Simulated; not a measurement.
# NMR crystallography of RbLiSO4: given against relaxed positions

Start: an entry of the Crystallography Open Database (COD), atoms as given.

```xyz
28
Lattice="5.2880 0.0000 0.0000 0.0000 8.7310 0.0000 -5.2737 0.0000 9.1050" Properties=species:S:1:pos:R:3 pbc="T T T"
Rb    1.4019    4.4030    2.0259
Rb    1.2493    0.0375    2.5266
Rb   -1.3876    4.3280    7.0791
Rb   -1.2350    8.6935    6.5784
Li   -1.2812    2.8306    3.7358
Li    3.9324    7.1961    0.8167
Li    1.2955    5.9004    5.3692
Li   -3.9181    1.5349    8.2883
S     3.9851    1.8021    0.7084
S    -1.3339    6.1676    3.8441
S    -3.9708    6.9289    8.3966
S     1.3482    2.5634    5.2609
O    -0.4062    2.1627    8.6971
O    -2.2163    6.5282    4.9604
O     0.4205    6.5683    0.4079
O     2.2306    2.2028    4.1446
O     2.6262    2.3181    0.4389
O     0.0250    6.6836    4.1136
O    -2.6119    6.4129    8.6661
O    -0.0107    2.0474    4.9914
O     3.9377    0.3562    0.8486
O    -1.2866    4.7217    3.7039
O    -3.9234    8.3748    8.2564
O     1.3009    4.0093    5.4011
O    -0.7854    2.3914    1.9412
O     3.4365    6.7569    2.6113
O     0.7997    6.3396    7.1638
O    -3.4222    1.9741    6.4937
```

Sites (sets of like atoms) are named by element and the number of their first atom in this list.

Level of theory: DFT, PBE, plane waves and PAW, scalar-relativistic, 420 eV cutoff, Γ-centred 5×3×3 k-points, Fermi–Dirac smearing 0.02 eV.

The largest force at the start is 2.0 eV/Å. Relaxing the ions at fixed cell moves them by 0.070 Å at most (atom 25, O) and 0.052 Å rms. End positions:

```
CELL_PARAMETERS angstrom
5.28800 0.00000 0.00000
0.00000 8.73100 0.00000
-5.27370 0.00000 9.10499
ATOMIC_POSITIONS crystal
Rb 0.49611 0.50586 0.22691
Rb 0.50389 0.00586 0.27309
Rb 0.50389 0.49414 0.77309
Rb 0.49611 0.99414 0.72691
Li 0.16963 0.31960 0.40972
Li 0.83037 0.81960 0.09028
Li 0.83037 0.68040 0.59028
Li 0.16963 0.18040 0.90972
S 0.83207 0.20850 0.07538
S 0.16793 0.70850 0.42462
S 0.16793 0.79150 0.92462
S 0.83207 0.29150 0.57538
O 0.87186 0.25113 0.94863
O 0.12814 0.75113 0.55137
O 0.12814 0.74887 0.05137
O 0.87186 0.24887 0.44863
O 0.54572 0.27093 0.04880
O 0.45428 0.77093 0.45120
O 0.45428 0.72907 0.95120
O 0.54572 0.22907 0.54880
O 0.83364 0.03897 0.08950
O 0.16636 0.53897 0.41050
O 0.16636 0.96103 0.91050
O 0.83364 0.46103 0.58950
O 0.07677 0.27489 0.21280
O 0.92323 0.77489 0.28720
O 0.92323 0.72511 0.78720
O 0.07677 0.22511 0.71280
```

```csv
site,atom,moved (Å),first shell before,first shell after,V_zz before (10²¹ V/m²),η before
Rb,1,0.049,10 O at 2.88–3.42 Å; also 2 O at 3.70–3.78 Å,10 O at 2.85–3.41 Å; also 2 O at 3.74–3.84 Å,-2.33,0.76
Li,5,0.044,4 O at 1.89–1.95 Å,4 O at 1.91–1.95 Å,0.039,0.60
S,9,0.033,4 O at 1.45–1.48 Å,4 O at 1.49–1.50 Å,-0.21,0.83
O13,13,0.068,"1 S at 1.47 Å, 1 Li at 1.93 Å, angle 129°","1 S at 1.50 Å, 1 Li at 1.92 Å, angle 127°",12.47,0.02
O17,17,0.048,"1 S at 1.48 Å, 1 Li at 1.95 Å, angle 125°","1 S at 1.50 Å, 1 Li at 1.95 Å, angle 123°",12.70,0.01
O21,21,0.037,"1 S at 1.45 Å, 1 Li at 1.89 Å, angle 173°","1 S at 1.49 Å, 1 Li at 1.92 Å, angle 175°",12.18,0.01
O25,25,0.070,"1 S at 1.46 Å, 1 Li at 1.91 Å, angle 142°","1 S at 1.49 Å, 1 Li at 1.91 Å, angle 139°",12.42,0.05
```

Question: How do the gradients change?

Answer: 

| site | atom | V_zz after | η after | change of V_zz |
| --- | --- | --- | --- | --- |
| Rb | 1 | -2.48 | 0.79 | -0.15 |
| Li | 5 | 0.055 | 0.29 | +0.02 |
| S | 9 | 0.21 | 0.18 | – |
| O13 | 13 | 13.60 | 0.01 | +1.13 |
| O17 | 17 | 13.53 | 0.02 | +0.83 |
| O21 | 21 | 13.46 | 0.01 | +1.28 |
| O25 | 25 | 13.57 | 0.04 | +1.15 |

The largest change of V_zz along a kept axis is on O21, from 12.18 to 13.46. In per cent, |V_zz| changes by +7 on Rb, +7 to +11 on O (all sites that start above 0.5). On S the largest principal value lies along another axis in the second run, so the two V_zz can't be compared directly.

Without spin–orbit coupling (the program notes it for Rb) the gradients can shift by some per cent, and by up to a factor of two, as the program warns.
After: With these PAW files V_zz is typically within 2 to 3 % of all-electron values, but misses above 10 % occur on Li.

Of two timed runs behind this (inputs of 28 atoms), the shorter took 87 s of wall time and the longer 4 min, on one thread of Arm Neoverse V2. Launch command: `dft run input.yaml --threads 1 --pin off --max-ram 3072MiB --backend cpu --events-out ev --progress --plain --runs-dir out`. The hosts were shared, and the program was a development build.
